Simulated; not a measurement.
# LaCoO3 (R-3c): notebook

Aim: see how the results for LaCoO3 move with the level of theory and the settings. Levels: revPBE+D4, PBE. Tasks: relaxation of cell and atoms.

Everything below comes from runs of the program. Logs are shortened: lines on timing, memory, paths and dates and some standing lists are left out, and cuts for length are marked.

**1. The crystal as given**

The structure is trigonal, space group R-3c (No. 167). The conventional cell has a = 5.421 Å, b = 5.421 Å, c = 12.985 Å, α = 90.00°, β = 90.00°, γ = 120.00°. Around La (site symmetry 32) lie 9 O at 2.43 to 2.69 Å. Co (site symmetry -3) is surrounded by 6 O at 1.92 Å. O (site symmetry 2) is surrounded by 2 Co at 1.92 Å.

**2. Relaxation of cell and atoms, revPBE+D4, collinear spin, ferromagnetic start**

input.yaml reads:

```yaml
crystal:
  lattice:
    - [2.7106652673, 1.5650033217, 4.3284811391]
    - [-2.7106652673, 1.5650033217, 4.3284811391]
    - [0.0, -3.1300066435, 4.3284811391]
  atoms:
    - { symbol: La, position: [0.75, 0.75, 0.75] }
    - { symbol: La, position: [0.25, 0.25, 0.25] }
    - { symbol: Co, position: [0.5, 0.5, 0.5], spin: 2.0 }
    - { symbol: Co, position: [0.0, 0.0, 0.0], spin: 2.0 }
    - { symbol: O, position: [0.69785, 0.25, 0.80215] }
    - { symbol: O, position: [0.25, 0.80215, 0.69785] }
    - { symbol: O, position: [0.80215, 0.69785, 0.25] }
    - { symbol: O, position: [0.30215, 0.75, 0.19785] }
    - { symbol: O, position: [0.75, 0.19785, 0.30215] }
    - { symbol: O, position: [0.19785, 0.30215, 0.75] }
hamiltonian:
  xc: revpbe
  pseudopotentials: { kind: paw }
  dispersion: d4
magnetization:
  spin_polarized: true
kpoints:
  mp_grid: { grid: [6, 6, 6] }
scf:
  occupations: { method: fermi_dirac, width: 0.05 }
output:
  forces: true
  stress: true
  write_density: true
  write_potential: true
  elf: true
  volumetric_format: npy
relax:
  f_tol: 0.01
  max_steps: 40
  cell: { stress_tol: 0.05 }
```

Potentials or basis: built-in PAW.

Launch:

```
> dft run input.yaml --threads 4 --pin off --max-ram 11264MiB --backend cpu --events-out ev --progress --plain --runs-dir out
```

Standard output:

```text
Warning: RAYON_NUM_THREADS=4 ignored (pool sized by the plan → 4); use --threads N
Engine: dft, x86_64-unknown-linux-gnu
Pseudopotentials: kind: paw
Pseudopotential: La, paw, valence charge 11, recommended cutoff 420 eV (normal), La.paw
Pseudopotential: Co, paw, valence charge 17, recommended cutoff 420 eV (normal), Co.paw
Pseudopotential: O, paw, valence charge 6, recommended cutoff 420 eV (normal), O.paw
Functional definition: revPBE
  parameter kappa = 1.245
  parameter beta = 0.06672455060314922
  exchange = pbe_x(kappa = kappa, mu = beta*pi^2/3)
  correlation = pbe_c(beta = beta)
Crystal: 10 atoms, lattice volume = 110.174 Å³
Basis set: ecut = 420 eV, 2133 PW (Γ), exchange–correlation on 72×72×72 points (8 copies of the dense FFT grid, shifted against one another)
Bands: 58, of which v1, the nominal top of the filled ones, is band 46 counted from 1 (45 counted from 0)
Symmetry: 12 space group operations
Space group: R-3c (ITA 167), of the structure as read, at distance tolerance 4.8e-5 Å
Magnetic group: BNS 167.103 (UNI 1333), of the structure as read, at distance tolerance 4.8e-5 Å
k-points: 32 of 216
Non-local potential: La, projectors of the file, l = 0: 3, l = 1: 2, l = 2: 2, l = 3: 3
Non-local potential: Co, projectors of the file, l = 0: 3, l = 1: 2, l = 2: 3, l = 3: 1
Non-local potential: O, projectors of the file, l = 0: 2, l = 1: 2, l = 2: 1
PAW form: soft (Blöchl's): semilocal exchange-correlation on the pseudo side does not see the compensation charge
PAW frozen core: La, regenerated for the run's functional, and the local potential with it (the file was generated under x = pbe(κ = 0.804, μ = 0.2195149727645171), c = pbe(β = 0.06672455060314922))
PAW frozen core: Co, regenerated for the run's functional, and the local potential with it (the file was generated under x = pbe(κ = 0.804, μ = 0.2195149727645171), c = pbe(β = 0.06672455060314922))
PAW frozen core: O, regenerated for the run's functional, and the local potential with it (the file was generated under x = pbe(κ = 0.804, μ = 0.2195149727645171), c = pbe(β = 0.06672455060314922))
PAW one-centre angular grid: La, 590 points (default); XC on 64 Gauss nodes
PAW one-centre angular grid: Co, 590 points (default); XC on 64 Gauss nodes
PAW one-centre angular grid: O, 110 points (default); XC on 64 Gauss nodes
Initial density: superposition of atomic densities (chi_scale 0.1, normalization cell, long waves kept (reshape's long-wave potential 0.00 eV rms))
Starting moments: Σ|m| = 4 μB on 2 of 10 sites
Initial wavefunctions: pseudopotential atomic-orbital guess
Functional: x = revpbe(κ = 1.245, μ = 0.2195149727645171), c = pbe(β = 0.06672455060314922)
SCF iter   1: F=—  HF=-26195.038391 eV  |F-HF|=—  |Δ(HF+E_count)|=         —  Δρ=3.88e-2 (↑3.68e-2 ↓3.88e-2)  dr2=4.18e0  dr2_m=8.32e-2  M=3.884 μB ∫|m|=3.969 μB  β_m=0.30  ethr=3.10e-3  ⟨swp⟩=3.3  Hψ=13074  notcnv=0
Mixer restart at iter 1: flushing history
preconditioner: auto → Kerker (q_TF=auto, 2.648 Å⁻¹)  [metal: Δε(μ)=0.005 eV  Ē_g=9.730 eV  σ=0.050 eV  W_gap=0.03  n_scr=26 (ndim 8)  ℏωp=30.0 eV  f_vac=0.000  D(μ)=10.04/eV (n_scr^D=130)]
spin=Collinear: Kerker preconditioning applied to the charge; magnetization (m = ρ↑ − ρ↓) channel mixes plain (no charge-response kernel on spin).
SCF iter   2: F=—  HF=-26195.773227 eV  |F-HF|=—  |Δ(HF+E_count)|=   7.35e-1  Δρ=2.49e-2 (↑2.21e-2 ↓2.49e-2)  dr2=1.33e0  dr2_m=3.78e-2  M=3.804 μB ∫|m|=3.903 μB  β_m=0.48  ethr=3.10e-3  ⟨swp⟩=2.4  Hψ=5795  notcnv=0
SCF iter   3: F=—  HF=-26196.642976 eV  |F-HF|=—  |Δ(HF+E_count)|=   8.70e-1  Δρ=1.45e-2 (↑9.54e-3 ↓1.45e-2)  dr2=3.56e-1  dr2_m=3.45e-2  M=3.652 μB ∫|m|=3.787 μB  β_m=0.57  ethr=1.45e-3  ⟨swp⟩=3.4  Hψ=6830  notcnv=0  defer=22
SCF iter   4: F=—  HF=-26196.989119 eV  |F-HF|=—  |Δ(HF+E_count)|=   3.46e-1  Δρ=1.05e-2 (↑1.05e-2 ↓9.71e-3)  dr2=3.92e-2  dr2_m=9.05e-2  M=3.382 μB ∫|m|=3.566 μB  β_m=0.78  ethr=3.87e-4  ⟨swp⟩=2.7  Hψ=7803  notcnv=0  defer=208
[... 130 lines left out ...]
basis re-selected at this cell: Δ(F+E_penalty+E_count) = -2.538e-3 eV, ΔP = +0.033 GPa vs the last step (what re-selecting the basis moved, of the pressure what is left beyond the Pulay correction that the steps carried, after the strain that the cell walked since its last selection, with what the two solves' SCF thresholds leave and, on support functions, any second-order correction that the steps lacked; it is no measure of the basis error at this ecutwfc). This SCF's stress stands 4.34e-2 GPa from its target on what of the cell is left free (relax.cell.stress_tol is 5.00e-2 GPa) and its largest allowed force component is 1.40e-3 eV/Å (relax.f_tol is 1.00e-2 eV/Å): within both
SCF converged after 8 iterations
Magnetization: -0.0000 μB (46.0000 up, 46.0000 down)
Absolute magnetization: 0.0000 μB (∫|ρ↑−ρ↓|, with the PAW one-centre terms)
Spin contamination: 0.0000 ħ² per cell (⟨S²⟩ above its minimum at these occupations)
Per-site moments (μB) at R_I (Å): [(-2.3828983206062164e-8, 0.9799964076688089), (-2.3828983171775564e-8, 0.9799964076688089), (-4.555576951322259e-7, 0.7995791623271232), (-4.555576954137169e-7, 0.799579162327123), (-4.690065972522425e-8, 0.7995791623271234), (-4.690065953813301e-8, 0.799579162327123), (-4.690065975489453e-8, 0.7995791623271233), (-4.6900659524951877e-8, 0.7995791623271236), (-4.6900659645432917e-8, 0.7995791623271233), (-4.690065978582218e-8, 0.7995791623271232)]
Free energy (F): -26197.166787 eV
Harris-Foulkes:  -26197.166787 eV  (|F-HF|=7.28e-12)
Internal energy: -26197.148918 eV  (E = F + TS)
E sigma→0 (E₀):  -26197.157853 eV
Entropy (-TS):   -0.017868 eV (-1.787 meV/atom)
Fermi energy:    13.917435 eV
--- Per-component energies (eV) ---
  E_band       = -481.328917
  E_kinetic    = 2342.692045
  E_local      = -9805.530307  (includes V_loc(G=0)·N_el)
  E_nonlocal   = 1384.209189
  E_hartree    = 4086.652748
  E_xc         = -1043.983214
  E_vxc        = -1274.654066  (∫ρ·V_xc dr)
  E_paw        = -14831.966064  (= ΣΔE_a)
  E_vpaw       = -1301.365840  (= ΣTr[D̂ρ^β])
  E_aug_tail   = 0.014434  (compensation charges beyond the density's cutoff)
  E_ewald      = -8324.072820
  E_disp       = -4.926537  (pairwise vdW)
  E_core_change = -0.238392  (= ΣΔE_core)
  E_smearing   = -0.017868  (= −TS)
  E_closure    = -0.000000  (closes the sum)
  Σ components = -26197.166787   (vs F -26197.166787, Δ=0.00e0)
--- Forces (eV/Å), atoms counted from 1 ---
  atom   1  La     0.00000000     0.00000000    -0.00000000
  atom   2  La    -0.00000000    -0.00000000     0.00000000
  atom   3  Co     0.00000000     0.00000000    -0.00000000
  atom   4  Co    -0.00000000    -0.00000000    -0.00000000
  atom   5  O      0.00069821     0.00120933     0.00000000
  atom   6  O      0.00069821    -0.00120933    -0.00000000
  atom   7  O     -0.00139642     0.00000000    -0.00000000
  atom   8  O     -0.00069821    -0.00120933    -0.00000000
  atom   9  O     -0.00069821     0.00120933     0.00000000
  atom  10  O      0.00139642    -0.00000000     0.00000000
  max |Σ_I F_I| component: 1.62e-17 eV/Å
--- Stress (GPa, compression-positive) ---
        0.043367      -0.000000       0.000000
       -0.000000       0.043367       0.000000
        0.000000       0.000000      -0.021112
  P = ⅓ Tr σ = 0.0219 GPa (0.219 kbar)
--- Band table (eV; the first three rows and the last of 64) ---
  k-point 0 ↑: bands = ["-81.5632", "-81.5632", "-44.8288", "-44.8288", "-44.8275", "-44.8275", "-44.7050", "-44.7038", "-17.2964", "-17.0432", "-5.1645", "-4.4395", "-4.4395", "-4.3787", "-4.3787", "-4.0318", "-1.4976", "-0.9792", "-0.9792", "-0.8848", "-0.6794", "-0.6794", "6.5971", "8.3939", "8.3939", "9.0555", "9.0555", "9.3933", "9.5008", "9.5008", "9.6622", "10.7878", "11.1798", "11.1798", "11.4067", "11.4592", "11.4592", "12.1750", "12.1750", "12.2881", "12.2881", "12.4548", "12.4681", "13.3514", "13.3514", "13.9560", "14.1458", "14.1458", "16.8406", "16.8406", "17.2924", "17.2924", "17.6611", "17.6611", "17.7204", "17.7884", "17.7896", "17.9743"]
  k-point 1 ↑: bands = ["-81.5632", "-81.5632", "-44.8287", "-44.8287", "-44.8276", "-44.8276", "-44.7049", "-44.7039", "-17.2773", "-17.0582", "-5.2730", "-4.6969", "-4.4792", "-4.3644", "-4.2654", "-4.0280", "-1.3930", "-1.0859", "-0.7694", "-0.6931", "-0.6191", "-0.5260", "6.7840", "8.4411", "8.4460", "8.6966", "8.9789", "9.2437", "9.3010", "9.4807", "9.6260", "10.4130", "10.6199", "11.1855", "11.4402", "11.4542", "11.5201", "11.7298", "12.0819", "12.1966", "12.5422", "12.5691", "12.6773", "13.5467", "13.6183", "13.8588", "14.1602", "14.1873", "16.5969", "16.6038", "17.3855", "17.3883", "17.6371", "17.6613", "17.7068", "17.8053", "17.8424", "17.9196"]
  k-point 2 ↑: bands = ["-81.5632", "-81.5632", "-44.8285", "-44.8284", "-44.8278", "-44.8278", "-44.7047", "-44.7041", "-17.2268", "-17.1004", "-5.3983", "-5.0794", "-4.5105", "-4.4399", "-4.1432", "-4.0446", "-1.1961", "-1.0811", "-0.5230", "-0.5121", "-0.3372", "-0.2170", "7.1914", "8.0077", "8.5750", "8.5853", "8.7835", "8.9634", "9.0634", "9.4297", "9.5780", "9.9726", "10.0030", "10.4583", "11.1729", "11.3531", "11.3827", "11.5503", "12.0948", "12.0973", "12.8654", "12.9072", "12.9870", "13.5784", "13.6246", "13.6440", "14.5571", "14.6514", "16.0209", "16.0584", "17.5121", "17.5643", "17.6275", "17.6566", "17.7031", "17.8257", "17.8307", "17.8644"]
  k-point 31 ↓: bands = ["-81.5632", "-81.5632", "-44.8281", "-44.8281", "-44.8281", "-44.8281", "-44.7044", "-44.7044", "-17.1595", "-17.1595", "-5.1127", "-5.1127", "-4.5196", "-4.5196", "-4.5196", "-4.5196", "-0.5507", "-0.5507", "-0.5507", "-0.5507", "-0.2396", "-0.2396", "7.8053", "7.8053", "8.7264", "8.7264", "8.7264", "8.7264", "9.4505", "9.4505", "9.7022", "9.7022", "9.7022", "9.7022", "11.2406", "11.2406", "11.2406", "11.2406", "11.2565", "11.2565", "13.3574", "13.3574", "13.3685", "13.3685", "13.3685", "13.3685", "15.2233", "15.2233", "15.2233", "15.2233", "17.7150", "17.7150", "17.7150", "17.7150", "17.7637", "17.7637", "17.8521", "17.8521"]
--- Relaxed structure (5 steps of the walk, 4 accepted, 1 SCFs on fresh bases) ---
  F+E_penalty+E_count = -26197.16678680 eV   max|allowed force component| = 1.396e-3 eV/Å   (the final SCF, on the basis selected at the relaxed cell)
  cell:  # Å, volume = 110.7286 Å³
    - [2.727422651782354, 1.5746782021838797, 4.296988366053181]
    - [-2.727422651782354, 1.5746782021838797, 4.296988366053181]
    - [6.287218310630422e-34, -3.149356404417396, 4.296988366034992]
  atoms:
    - { symbol: La, position: [0.75, 0.75, 0.75] }
    - { symbol: La, position: [0.24999999999999997, 0.24999999999999997, 0.25] }
    - { symbol: Co, position: [0.49999999999999994, 0.49999999999999994, 0.5] }
    - { symbol: Co, position: [2.1903666637690655e-19, -2.9293314322447504e-19, 7.389647684758546e-20] }
    - { symbol: O, position: [0.6855300168683727, 0.25000000000000006, 0.8144699831316274] }
    - { symbol: O, position: [0.2500000000000001, 0.8144699831316276, 0.6855300168683728] }
    - { symbol: O, position: [0.8144699831316274, 0.6855300168683727, 0.24999999999999994] }
    - { symbol: O, position: [0.3144699831316274, 0.7500000000000001, 0.18553001686837273] }
    - { symbol: O, position: [0.75, 0.18553001686837262, 0.3144699831316273] }
    - { symbol: O, position: [0.18553001686837267, 0.3144699831316274, 0.75] }
```

Run time: 1.9 min. Hardware: 4 threads of Intel Xeon at 2.70GHz, shared host; peak memory 0.78 GiB.

Results:

```yaml
Free_energy: -26197.1668 eV
Relaxed_volume: 11.07 Å³/atom
Relaxed_cell: a = 5.328 Å, b = 5.328 Å, c = 5.328 Å, α = 61.59°, β = 61.59°, γ = 61.59°
Space_group_after_relaxing_to_0.05_Å: R-3c (No. 167)
Energy_gained_by_relaxing: 5.9 meV/atom
Ionic_steps: 5
Pressure_after_relaxing: 0.0 GPa
Band_gap_on_the_k_mesh: none (metal or under the smearing width)
Net_moment: 0.00 μB per cell
Absolute_moment: 0.00 μB per cell
```

Step by step:
```tsv
step	energy change (eV)	largest force (eV/Å)	volume (Å³)
1	0.0000	0.2662	110.17
2	-0.0416	0.1391	109.68
3	-0.0568	0.0061	110.62
4	-0.0564	0.0013	110.73
5	-0.0590	0.0014	110.73
```

Final structure:
```xyz
10
Lattice="2.7274 1.5747 4.2970 -2.7274 1.5747 4.2970 0.0000 -3.1494 4.2970" Properties=species:S:1:pos:R:3 pbc="T T T"
La    0.0000    0.0000    9.6682
La    0.0000    0.0000    3.2227
Co    0.0000    0.0000    6.4455
Co    0.0000    0.0000    0.0000
O     1.1879   -1.0919    7.5197
O    -1.5395   -0.4828    7.5197
O     0.3517    1.5747    7.5197
O    -1.1879    1.0919    5.3712
O     1.5395    0.4828    5.3712
O    -0.3517   -1.5747    5.3712
```

Levels at points of the mesh, in eV from the Fermi level:
Spin up:
| k point | band 43 | band 44 | band 45 | band 46 | band 47 | band 48 | band 49 | band 50 |
| --- | --- | --- | --- | --- | --- | --- | --- | --- |
| (0.00, 0.00, 0.00) | -1.45 | -0.57 | -0.57 | 0.04 | 0.23 | 0.23 | 2.92 | 2.92 |
| (0.00, 0.00, -0.50) | -0.66 | -0.66 | -0.45 | -0.45 | 1.35 | 1.35 | 1.47 | 1.47 |
| (0.00, -0.50, -0.50) | -0.66 | -0.46 | -0.30 | -0.20 | 0.02 | 0.50 | 1.42 | 2.88 |
| (-0.50, -0.50, -0.50) | -0.55 | -0.55 | -0.55 | -0.55 | 1.31 | 1.31 | 1.31 | 1.31 |
Spin down:
| k point | band 43 | band 44 | band 45 | band 46 | band 47 | band 48 | band 49 | band 50 |
| --- | --- | --- | --- | --- | --- | --- | --- | --- |
| (0.00, 0.00, 0.00) | -1.45 | -0.57 | -0.57 | 0.04 | 0.23 | 0.23 | 2.92 | 2.92 |
| (0.00, 0.00, -0.50) | -0.66 | -0.66 | -0.45 | -0.45 | 1.35 | 1.35 | 1.47 | 1.47 |
| (0.00, -0.50, -0.50) | -0.66 | -0.46 | -0.30 | -0.20 | 0.02 | 0.50 | 1.42 | 2.88 |
| (-0.50, -0.50, -0.50) | -0.55 | -0.55 | -0.55 | -0.55 | 1.31 | 1.31 | 1.31 | 1.31 |

Caveat: the starting moments collapsed, and a magnetic state may lie lower; the plane-wave basis is chosen anew once the cell has moved, so the energies of steps on either side of that aren't comparable; the pressure holds a Pulay correction of +0.6 GPa for the finite cutoff; semilocal functionals often make such compounds metallic where correlation or magnetic order opens a gap, which also shifts bond lengths; pairwise dispersion overbinds metals, which lowers pressure and volume; the PAW data sets come from PBE, with cores solved anew for the run's functional, which leaves a small shift of forces and pressure; the starting moments weren't kept.

**3. Relaxation of cell and atoms, PBE, collinear spin, ferromagnetic start**

input.yaml, as its differences from that of step 2:

```diff
@@ -17,5 +17,4 @@
 hamiltonian:
-  xc: revpbe
+  xc: pbe
   pseudopotentials: { kind: paw }
-  dispersion: d4
 magnetization:
```

Potentials or basis: built-in PAW.

Launch:

```
> dft run input.yaml --threads 4 --pin off --max-ram 11264MiB --backend cpu --events-out ev --progress --plain --runs-dir out
```

It took 2.1 min on 4 threads of Intel Xeon at 2.70GHz, shared host; peak memory 0.79 GiB.

The run converged. Its results:

- Free energy: -26164.4275 eV
- Relaxed volume: 11.32 Å³/atom
- Relaxed cell: a = 5.379 Å, b = 5.379 Å, c = 5.379 Å, α = 61.27°, β = 61.27°, γ = 61.27°
- Space group after relaxing (to 0.05 Å): R-3c (No. 167)
- Energy gained by relaxing: 5.7 meV/atom
- Ionic steps: 8
- Pressure after relaxing: 0.0 GPa
- Band gap on the k mesh: none (metal or under the smearing width)
- Net moment: 1.16 μB per cell
- Absolute moment: 1.33 μB per cell
- Site moments: La +0.00; Co +0.50; O +0.01 μB

The path:
| step | energy change (eV) | largest force (eV/Å) | volume (Å³) |
| --- | --- | --- | --- |
| 1 | 0.0000 | 0.1098 | 110.17 |
| 2 | -0.0302 | 0.1146 | 112.17 |
| 3 | -0.0386 | 0.0767 | 113.01 |
| 4 | -0.0421 | 0.0013 | 113.22 |
| 5 | -0.0430 | 0.0001 | 113.06 |
| 6 | -0.0573 | 0.0003 | 113.06 |
| 7 | -0.0568 | 0.0000 | 113.19 |
| 8 | -0.0573 | 0.0000 | 113.19 |

Final structure:
```
CELL_PARAMETERS angstrom
2.74103 1.58254 4.34912
-2.74103 1.58254 4.34912
0.00000 -3.16507 4.34912
ATOMIC_POSITIONS crystal
La 0.75000 0.75000 0.75000
La 0.25000 0.25000 0.25000
Co 0.50000 0.50000 0.50000
Co 0.00000 0.00000 0.00000
O 0.68998 0.25000 0.81002
O 0.25000 0.81002 0.68998
O 0.81002 0.68998 0.25000
O 0.31002 0.75000 0.18998
O 0.75000 0.18998 0.31002
O 0.18998 0.31002 0.75000
```

Levels at points of the mesh, in eV from the Fermi level:
Spin up:
| k point | band 43 | band 44 | band 45 | band 46 | band 47 | band 48 | band 49 | band 50 | band 51 | band 52 |
| --- | --- | --- | --- | --- | --- | --- | --- | --- | --- | --- |
| (0.00, 0.00, 0.00) | -1.43 | -0.69 | -0.69 | -0.20 | -0.06 | -0.06 | 2.77 | 2.77 | 3.21 | 3.21 |
| (0.00, 0.00, -0.50) | -0.86 | -0.86 | -0.62 | -0.62 | 1.17 | 1.17 | 1.28 | 1.28 | 3.52 | 3.52 |
| (0.00, -0.50, -0.50) | -0.72 | -0.60 | -0.50 | -0.39 | -0.34 | 0.18 | 1.17 | 2.73 | 3.52 | 3.52 |
| (-0.50, -0.50, -0.50) | -0.70 | -0.70 | -0.70 | -0.70 | 1.13 | 1.13 | 1.13 | 1.13 | 3.64 | 3.64 |
Spin down:
```
              k point  band 44  band 45  band 46  band 47  band 48  band 49
   (0.00, 0.00, 0.00)    -0.40    -0.40     0.29     0.59     0.59     3.05
  (0.00, 0.00, -0.50)    -0.38    -0.19    -0.19     1.55     1.55     1.65
 (0.00, -0.50, -0.50)    -0.19    -0.04     0.03     0.40     0.80     1.61
(-0.50, -0.50, -0.50)    -0.29    -0.29    -0.29     1.51     1.51     1.51
```

Caveat: the plane-wave basis is chosen anew once the cell has moved, so the energies of steps on either side of that aren't comparable; the pressure holds a Pulay correction of +0.7 GPa for the finite cutoff; semilocal functionals often make such compounds metallic where correlation or magnetic order opens a gap, which also shifts bond lengths.
